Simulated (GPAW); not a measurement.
Au:

```
Au
1.0
    -1.65727    1.65727    1.65727
     1.65727   -1.65727    1.65727
     1.65727    1.65727   -1.65727
Au
1
Direct
  0.00000 0.00000 0.00000
```

This isn't the form of Au at room conditions, which is fcc.

| Quantity | Value |
| --- | --- |
| Program | GPAW 26.7.0 |
| Task | relaxation of cell and atoms |
| Functional | PBEsol |
| Dispersion | D3(BJ)+ATM |
| Potentials or basis | PAW data sets generated in the run's folder for this functional |
| Cutoff | 600 eV |
| Basis | pw |
| k mesh | 11 × 11 × 11 |
| Occupations | fermi-dirac, width 0.05 eV |
| Spin | no spin polarisation |

At the start: pressure -10.8 GPa; volume 18.21 Å³/atom.

Question: How do energy, volume and symmetry change on relaxing?

Answer: Over 4 steps the energy falls by 46.4 meV/atom and the volume is 16.95 Å³/atom (-6.9 %); space group Im-3m (No. 229, to 0.05 Å).

The path:
```
step  energy change (eV)  largest force (eV/Å)  pressure (GPa)  volume (Å³)
   1              0.0000                0.0000          -10.82        18.21
   2             -0.0428                0.0000           -3.38        17.27
   3             -0.0463                0.0000            0.58        16.89
   4             -0.0464                0.0000           -0.02        16.95
```

Final structure:
```
Au
1.0
    -1.61811    1.61811    1.61811
     1.61811   -1.61811    1.61811
     1.61811    1.61811   -1.61811
Au
1
Direct
  0.00000 0.00000 0.00000
```

Caveat: with this Au data set, volumes or pressures lay over 1.5 % or 2 GPa off other programs in two to four cells of ten; the real-space grid changes only in steps as the cell moves; pairwise dispersion overbinds metals, which lowers pressure and volume.

Run time: the GPAW run behind this took 37 s of wall time on one thread of Arm Neoverse V1. The host was shared, so the time is rough.
